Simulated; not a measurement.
# TiSe (P-1): single point with B3LYP

Aim: the single point of TiSe with B3LYP.

Everything below comes from runs of the program. Logs are shortened: lines on timing, memory, paths and dates and some standing lists are left out, and cuts for length are marked.

**1. The cell of the first run**

The typed cell holds 4 atoms: a = 3.537 Å, b = 3.568 Å, c = 6.246 Å, α = 91.40°, β = 89.02°, γ = 120.03°.

**2. Single point, B3LYP (cell strained at random at fixed volume)**

Contents of input.yaml:

```yaml
crystal:
  lattice:
    - [3.536954, -0.009742, 0.030419]
    - [-1.776913, 3.093951, -0.043762]
    - [0.053162, -0.057621, 6.245832]
  atoms:
    - { symbol: Se, position: [0.6666666667, 0.3333333333, 0.75] }
    - { symbol: Se, position: [0.3333333333, 0.6666666667, 0.25] }
    - { symbol: Ti, position: [0.0, 0.0, 0.5] }
    - { symbol: Ti, position: [0.0, 0.0, 0.0] }
hamiltonian:
  xc: b3lyp
  pseudopotentials: { kind: paw }
kpoints:
  mp_grid: { grid: [5, 5, 3] }
scf:
  occupations: { method: gaussian, width: 0.01 }
output:
  forces: true
  stress: true
  eigenvalues: true
```

Potentials or basis: built-in PAW.

Run with:

```
dft run input.yaml --threads 2 --pin off --max-ram 5632MiB --backend cpu --events-out ev --progress --plain --runs-dir out
```

Log:

```text
Warning: output.stress: scf.convergence.dr2_threshold = 1e-7 eV (the SCF's general default) is looser than the 4e-10 eV advised for a printed stress (1e-10 eV for each atom of the cell: 4). What an SCF threshold leaves in a stress goes as its square root, and in the free energy as the threshold itself, and one threshold admits the most on a small cell: of the crystals measured, under no hybrid functional and no lock of the moments, on runs that ended without the residual-converged pass, on stresses that held no estimate of that error, the worst erred by over 100 MPa in a component at 1e-7 eV an atom and by under 5 at 1e-10. Set scf.convergence.dr2_threshold to 4e-10 eV or tighter. The threshold is an SCF's pass mark: one that does not reach it within its budget of iterations ends unconverged, or closes short of it on a stop that the run arms, and scf.convergence.dr2_threshold's page says what that costs each kind of run
Warning: output.stress: scf.exx.energy_threshold = 1e-6 eV is looser than the 4e-8 eV advised for a stress under a hybrid functional (1e-8 eV for each atom of the cell: 4). Every SCF of the exchange loop can meet its threshold on dr2 while the loop round them stops early: no threshold on dr2 bounds what that leaves in the stress. Set scf.exx.energy_threshold to 4e-8 eV or tighter. The threshold is the loop's pass mark: a loop that does not reach it within its budget of cycles ends unconverged, and scf.exx.energy_threshold's page has the law
Warning: RAYON_NUM_THREADS=2 ignored (pool sized by the plan → 2); use --threads N
Engine: dft, x86_64-unknown-linux-gnu
Pseudopotentials: kind: paw
Pseudopotential: Se, paw, valence charge 16, recommended cutoff 420 eV (normal), Se.paw
Pseudopotential: Ti, paw, valence charge 12, recommended cutoff 420 eV (normal), Ti.paw
Functional definition: B3LYP
  parameter a0 = 0.2
  parameter ax = 0.72
  parameter ac = 0.81
  exchange = (1 - a0 - ax)*slater_x + ax*b88_x + a0*exact_x
  correlation = (1 - ac)*vwn_rpa_c + ac*lyp_c
Crystal: 4 atoms, lattice volume = 68.230 Å³
Basis set: ecut = 420 eV, 1311 PW (Γ), exchange–correlation on 48×48×90 points (8 copies of the dense FFT grid, shifted against one another)
Bands: 34, of which v1, the nominal top of the filled ones, is band 28 counted from 1 (27 counted from 0)
Symmetry: 2 space group operations
Space group: P-1 (ITA 2), of the structure as read, at distance tolerance 4.1e-5 Å
k-points: 38 of 75
Non-local potential: Se, projectors of the file, l = 0: 2, l = 1: 2, l = 2: 3, l = 3: 1
Non-local potential: Ti, projectors of the file, l = 0: 3, l = 1: 2, l = 2: 3, l = 3: 1
PAW form: soft (Blöchl's): semilocal exchange-correlation on the pseudo side does not see the compensation charge
PAW frozen core: Se, regenerated for the run's functional, and the local potential with it (the file was generated under x = pbe(κ = 0.804, μ = 0.2195149727645171), c = pbe(β = 0.06672455060314922))
PAW frozen core: Ti, regenerated for the run's functional, and the local potential with it (the file was generated under x = pbe(κ = 0.804, μ = 0.2195149727645171), c = pbe(β = 0.06672455060314922))
PAW one-centre angular grid: Se, 590 points (default); XC on 64 Gauss nodes
PAW one-centre angular grid: Ti, 590 points (default); XC on 64 Gauss nodes
Initial density: superposition of atomic densities (neutral atoms: chi_scale 0, normalization atom), corrected by the library's trained network
Initial wavefunctions: pseudopotential atomic-orbital guess
Functional: x = 0.1 slater + 0.9 b88, c = 0.19 vwn_rpa + 0.81 lyp, warm-up for x = 0.08 slater + 0.72 b88 + 0.2 exact, c = 0.19 vwn_rpa + 0.81 lyp
SCF iter   1: F=—  HF=-15968.676612 eV  |F-HF|=—  |Δ(HF+E_count)|=         —  Δρ=1.04e-2  dr2=7.19e-2  ethr=1.77e-3  ⟨swp⟩=5.0  Hψ=4768  notcnv=0
preconditioner: auto → Kerker (q_TF=auto, 2.640 Å⁻¹)  [metal: Δε(μ)=0.004 eV  Ē_g=7.174 eV  σ=0.010 eV  W_gap=0.21  n_scr=22 (ndim 8)  ℏωp=20.1 eV  f_vac=0.000  D(μ)=21.75/eV (n_scr^D=518)]
SCF iter   2: F=—  HF=-15968.659120 eV  |F-HF|=—  |Δ(HF+E_count)|=   1.75e-2  Δρ=5.63e-3  dr2=2.45e-2  ethr=1.28e-4  ⟨swp⟩=3.0  Hψ=2853  notcnv=0
iter 3 solved again at ethr=2.60e-6 eV; its pass at ethr=4.38e-5 eV (dr2=1.45e-3 eV) is discarded
SCF iter   3: F=—  HF=-15968.651804 eV  |F-HF|=—  |Δ(HF+E_count)|=   7.32e-3  Δρ=1.24e-3  dr2=1.47e-3  ethr=2.60e-6  ⟨swp⟩=4.5  Hψ=6137  notcnv=0  defer=9
SCF iter   4: F=—  HF=-15968.651508 eV  |F-HF|=—  |Δ(HF+E_count)|=   2.96e-4  Δρ=4.80e-4  dr2=1.38e-4  ethr=2.60e-6  ⟨swp⟩=3.2  Hψ=3103  notcnv=0  defer=6
SCF iter   5: F=—  HF=-15968.651529 eV  |F-HF|=—  |Δ(HF+E_count)|=   2.04e-5  Δρ=1.77e-4  dr2=2.37e-5  ethr=2.46e-7  ⟨swp⟩=3.8  Hψ=3017  notcnv=0  defer=5
SCF iter   6: F=—  HF=-15968.651539 eV  |F-HF|=—  |Δ(HF+E_count)|=   1.09e-5  Δρ=6.90e-5  dr2=4.36e-6  ethr=4.23e-8  ⟨swp⟩=3.5  Hψ=3165  notcnv=0  defer=2
SCF iter   7: F=—  HF=-15968.651541 eV  |F-HF|=—  |Δ(HF+E_count)|=   1.17e-6  Δρ=1.57e-5  dr2=1.05e-7  ethr=7.79e-9  ⟨swp⟩=4.1  Hψ=2821  notcnv=0  defer=1
SCF iter   8: F=—  HF=-15968.651541 eV  |F-HF|=—  |Δ(HF+E_count)|=   7.80e-8  Δρ=8.74e-6  dr2=3.07e-8  ethr=1.88e-10  ⟨swp⟩=4.8  Hψ=3834  notcnv=0
SCF iter   9: F=—  HF=-15968.651541 eV  |F-HF|=—  |Δ(HF+E_count)|=   2.85e-9  Δρ=2.90e-6  dr2=4.52e-9  ethr=5.48e-11  ⟨swp⟩=2.8  Hψ=2410  notcnv=0
SCF iter  10: F=—  HF=-15968.651541 eV  |F-HF|=—  |Δ(HF+E_count)|=   1.65e-9  Δρ=1.17e-6  dr2=8.57e-10  ethr=8.07e-12  ⟨swp⟩=4.5  Hψ=2887  notcnv=0
SCF iter  11: F=-15968.651541 eV  HF=-15968.651541 eV  |F-HF|=1.82e-11  |Δ(HF+E_count)|=  2.00e-11  Δρ=3.87e-7  dr2=1.01e-10  ethr=1.53e-12  ⟨swp⟩=3.4  Hψ=2576  notcnv=0
SCF 1 converged in 11 iterations: F = -15968.651541 eV  dr2 = 1.01e-10
Initial density: handed on by an earlier stage of this run
Initial wavefunctions: those handed on with the density
[... 62 lines left out ...]
SCF iter  11: F=—  HF=-15971.862694 eV  |F-HF|=—  |Δ(HF+E_count)|=   1.62e-5  Δρ=6.75e-5  dr2=4.19e-6  ethr=1.04e-12  ⟨swp⟩=6.4  Hψ=5881  notcnv=0
SCF iter  12: F=—  HF=-15971.862694 eV  |F-HF|=—  |Δ(HF+E_count)|=   2.36e-7  Δρ=8.26e-6  dr2=2.82e-6  ethr=1.34e-12 (applied; sched 1.04e-12)  ⟨swp⟩=6.1  Hψ=4599  notcnv=0
SCF iter  13: F=—  HF=-15971.862694 eV  |F-HF|=—  |Δ(HF+E_count)|=   5.32e-9  Δρ=1.22e-6  dr2=2.75e-6  ethr=1.07e-12 (applied; sched 1.04e-12)  ⟨swp⟩=5.0  Hψ=3505  notcnv=0
Mixer restart at iter 13: flushing history
SCF iter  14: F=—  HF=-15971.862700 eV  |F-HF|=—  |Δ(HF+E_count)|=   6.40e-6  Δρ=5.21e-5  dr2=2.61e-6  ethr=1.30e-12 (applied; sched 1.00e-12)  ⟨swp⟩=6.6  Hψ=4474  notcnv=0
SCF iter  15: F=—  HF=-15971.862703 eV  |F-HF|=—  |Δ(HF+E_count)|=   2.89e-6  Δρ=3.96e-5  dr2=1.74e-6  ethr=1.36e-12 (applied; sched 1.00e-12)  ⟨swp⟩=6.4  Hψ=4523  notcnv=0
SCF iter  16: F=—  HF=-15971.862712 eV  |F-HF|=—  |Δ(HF+E_count)|=   8.64e-6  Δρ=1.47e-4  dr2=4.60e-5  ethr=1.00e-12  ⟨swp⟩=9.7  Hψ=6034  notcnv=0  recentre
SCF iter  17: F=—  HF=-15971.862705 eV  |F-HF|=—  |Δ(HF+E_count)|=   6.49e-6  Δρ=3.05e-5  dr2=1.07e-6  ethr=1.00e-12  ⟨swp⟩=9.6  Hψ=5968  notcnv=0
SCF iter  18: F=—  HF=-15971.862709 eV  |F-HF|=—  |Δ(HF+E_count)|=   3.82e-6  Δρ=1.13e-5  dr2=1.73e-7  ethr=1.41e-12 (applied; sched 1.00e-12)  ⟨swp⟩=6.9  Hψ=5308  notcnv=0
SCF iter  19: F=—  HF=-15971.862710 eV  |F-HF|=—  |Δ(HF+E_count)|=   7.05e-7  Δρ=7.18e-6  dr2=4.81e-8  ethr=1.39e-12 (applied; sched 1.00e-12)  ⟨swp⟩=6.8  Hψ=4759  notcnv=0
SCF iter  20: F=—  HF=-15971.862710 eV  |F-HF|=—  |Δ(HF+E_count)|=   1.27e-7  Δρ=7.03e-6  dr2=4.72e-8  ethr=1.41e-12 (applied; sched 1.00e-12)  ⟨swp⟩=5.9  Hψ=4809  notcnv=0
SCF iter  21: F=—  HF=-15971.862710 eV  |F-HF|=—  |Δ(HF+E_count)|=   1.42e-8  Δρ=3.33e-6  dr2=1.06e-8  ethr=1.37e-12 (applied; sched 1.00e-12)  ⟨swp⟩=5.6  Hψ=4804  notcnv=0
SCF iter  22: F=—  HF=-15971.862710 eV  |F-HF|=—  |Δ(HF+E_count)|=   8.21e-9  Δρ=1.41e-6  dr2=1.75e-9  ethr=1.06e-12 (applied; sched 1.00e-12)  ⟨swp⟩=5.5  Hψ=3614  notcnv=0
SCF iter  23: F=—  HF=-15971.862710 eV  |F-HF|=—  |Δ(HF+E_count)|=   4.89e-9  Δρ=6.47e-7  dr2=5.88e-10  ethr=1.08e-12 (applied; sched 1.00e-12)  ⟨swp⟩=5.4  Hψ=3493  notcnv=0
SCF iter  24: F=-15971.862710 eV  HF=-15971.862710 eV  |F-HF|=6.91e-11  |Δ(HF+E_count)|=  2.16e-10  Δρ=2.53e-7  dr2=1.03e-10  ethr=1.00e-12  ⟨swp⟩=4.9  Hψ=3262  notcnv=0
SCF 6 converged in 24 iterations: F = -15971.862710 eV  dr2 = 1.03e-10
  Residual-converged pass: ⟨swp⟩=3.0  Hψ=2970  notcnv=0  max |occ|·‖R‖ = 2.5e-7 eV (tolerance 2.7e-7 eV)  dr2=1.03e-10  dr2_onsite=5.39e-12  max |Δocc| = 2.0e-231
hybrid outer 5: dexx = +1.951e-4 eV, tail = 8.20e-6 eV, Δε = 5.57e-3 eV (about 2.98e-3 eV left of the loop's levels), ΔF = 1.10e-3 eV/Å (tail 8.15e-4)
Frozen-core exchange: fock
SCF iter   1: F=—  HF=-15971.862709 eV  |F-HF|=—  |Δ(HF+E_count)|=         —  Δρ=3.55e-6  dr2=1.04e-8  ethr=1.63e-9  ⟨swp⟩=6.5  Hψ=3443  notcnv=0
preconditioner: auto → none  [insulator: Δε(μ)=0.227 eV  Ē_g=8.812 eV  σ=0.010 eV  W_gap=0.50  n_scr=22 (ndim 8)  ℏωp=20.1 eV  f_vac=0.000  D(μ)=3.01/eV (n_scr^D=22)]
SCF iter   2: F=—  HF=-15971.862709 eV  |F-HF|=—  |Δ(HF+E_count)|=   1.32e-8  Δρ=4.15e-6  dr2=1.22e-8  ethr=7.71e-12  ⟨swp⟩=4.8  Hψ=3138  notcnv=0  defer=3
SCF iter   3: F=—  HF=-15971.862709 eV  |F-HF|=—  |Δ(HF+E_count)|=   7.23e-9  Δρ=5.24e-6  dr2=3.70e-8  ethr=7.71e-12  ⟨swp⟩=5.0  Hψ=2967  notcnv=0  defer=4  recentre
SCF iter   4: F=—  HF=-15971.862709 eV  |F-HF|=—  |Δ(HF+E_count)|=   4.63e-9  Δρ=2.28e-6  dr2=1.58e-9  ethr=7.71e-12  ⟨swp⟩=5.2  Hψ=3420  notcnv=0  defer=2
SCF iter   5: F=-15971.862709 eV  HF=-15971.862709 eV  |F-HF|=7.09e-11  |Δ(HF+E_count)|=  9.33e-10  Δρ=6.65e-7  dr2=1.92e-10  ethr=2.08e-12  ⟨swp⟩=4.8  Hψ=2781  notcnv=0  defer=2
SCF 7 converged in 5 iterations: F = -15971.862709 eV  dr2 = 1.92e-10
  Residual-converged pass: ⟨swp⟩=3.1  Hψ=3235  notcnv=0  max |occ|·‖R‖ = 2.4e-7 eV (tolerance 2.7e-7 eV)  dr2=1.95e-10  dr2_onsite=3.81e-11  max |Δocc| = 6.9e-233
hybrid outer 6: dexx = +1.059e-7 eV, tail = 1.17e-9 eV, Δε = 1.61e-4 eV (about 2.51e-5 eV left of the loop's levels), ΔF = 9.11e-5 eV/Å (tail 4.20e-5)
hybrid SCF converged: 6 outer / 56 inner (+11 warm-up), last move |dexx| = 1.06e-7 eV, tail = 1.17e-9 eV
Stability not checked: this state was not tested for a lower state beside it, because the functional holds exact exchange (a hybrid, or Hartree-Fock), whose exchange loop this test does not read (fock_operator; see scf.lower_state_search)
Free energy (F): -15971.862709 eV
Frozen-core exchange: fock
Harris-Foulkes:  -15971.862709 eV  (|F-HF|=7.09e-11)
Internal energy: -15971.862558 eV  (E = F + TS)
E sigma→0 (E₀):  -15971.862634 eV
Entropy (-TS):   -0.000150 eV (-0.038 meV/atom)
Fermi energy:    14.920703 eV
--- Per-component energies (eV) ---
  E_band       = -1038.385480
  E_kinetic    = 793.564284
  E_local      = -5720.675283  (includes V_loc(G=0)·N_el)
  E_nonlocal   = -1179.680325
  E_hartree    = 2777.345013
  E_xc         = -332.934889
  E_vxc        = -361.843361  (∫ρ·V_xc dr)
  E_exx        = -191.493177  (= α·E_x^exact, valence–valence)
  E_paw        = -5831.067573  (= ΣΔE_a)
  E_vpaw       = 258.546475  (= ΣTr[D̂ρ^β])
  E_aug_tail   = -0.001036  (compensation charges beyond the density's cutoff)
  E_ewald      = -6285.709276
  E_core_change = -1.210296  (= ΣΔE_core)
  E_smearing   = -0.000150  (= −TS)
  E_closure    = 0.000000  (closes the sum)
  Σ components = -15971.862709   (vs F -15971.862709, Δ=0.00e0)
--- Forces (eV/Å), atoms counted from 1 ---
  atom   1  Se    -0.00874021     0.07032327     0.00965482
  atom   2  Se     0.00874021    -0.07032327    -0.00965482
  atom   3  Ti     0.00000000     0.00000000     0.00000000
  atom   4  Ti     0.00000000     0.00000000     0.00000000
  max |Σ_I F_I| component: 0.00e0 eV/Å
--- Stress (GPa, compression-positive) ---
        4.220326       0.278737      -2.316962
        0.278737       2.908720       2.391665
       -2.316962       2.391665      12.800692
  P = ⅓ Tr σ = 6.6432 GPa (66.432 kbar)
--- Band table (eV; the first three rows and the last of 38) ---
  k-point 0: bands = ["-46.6291", "-46.6066", "-37.5536", "-37.5531", "-37.5531", "-37.5525", "-37.5475", "-37.5469", "-37.5412", "-37.5411", "-37.5410", "-37.5409", "-21.8034", "-21.7328", "-21.7295", "-21.6951", "-21.6814", "-21.5563", "-2.6969", "-1.2039", "6.1857", "9.9152", "9.9727", "11.9065", "12.5692", "12.6721", "12.7383", "14.3413", "14.4111", "14.5922", "14.6873", "16.7255", "16.7486", "17.9861"]
  k-point 1: bands = ["-46.6244", "-46.6112", "-37.5535", "-37.5532", "-37.5530", "-37.5527", "-37.5474", "-37.5471", "-37.5412", "-37.5411", "-37.5410", "-37.5409", "-21.7468", "-21.7283", "-21.7254", "-21.6985", "-21.6843", "-21.6176", "-2.3872", "-1.6579", "7.2490", "9.6827", "10.3321", "10.3914", "11.4955", "11.5596", "14.1362", "14.6677", "14.7374", "15.5457", "15.6297", "16.4026", "17.0957", "17.1262"]
  k-point 2: bands = ["-46.6262", "-46.6037", "-37.5538", "-37.5533", "-37.5528", "-37.5524", "-37.5472", "-37.5467", "-37.5410", "-37.5408", "-37.5406", "-37.5404", "-21.7937", "-21.7739", "-21.7442", "-21.7179", "-21.7003", "-21.5485", "-2.2453", "-1.1187", "6.8319", "9.1202", "9.8101", "9.9601", "10.6961", "11.5741", "12.8470", "15.4132", "15.4744", "15.5418", "16.0912", "16.6617", "17.4552", "17.9833"]
  k-point 37: bands = ["-46.6171", "-46.6038", "-37.5537", "-37.5536", "-37.5530", "-37.5524", "-37.5466", "-37.5466", "-37.5408", "-37.5405", "-37.5396", "-37.5395", "-21.8099", "-21.7830", "-21.7593", "-21.7180", "-21.7151", "-21.5992", "-1.3602", "-1.1431", "7.6250", "7.7053", "9.1952", "9.5775", "9.7095", "9.9563", "13.9826", "14.4615", "14.8638", "16.0155", "16.9510", "17.1450", "17.4717", "17.7020"]
```

Wall time 4.8 min (2 threads of Intel Xeon at 2.50GHz (Skylake/Cascade Lake), shared host); peak memory 1.9 GiB.

What came out:

```
Free energy            : -15971.8627 eV
Pressure               : 6.6 GPa
Largest force          : 0.072 eV/Å
Band gap on the k mesh : none (metal or under the smearing width)
```

Forces in eV/Å, atoms in the order of the input:
```
Se  -0.009  0.070  0.010
Se   0.009 -0.070 -0.010
Ti   0.000  0.000  0.000
Ti   0.000  0.000  0.000
```

Caveat: the k mesh is coarse (spacing up to 0.41 Å⁻¹), so the values aren't converged, least of all with exact exchange; the PAW data sets come from PBE, with cores solved anew for the run's functional, which leaves a small shift of forces and pressure; the thresholds are loose for stress.
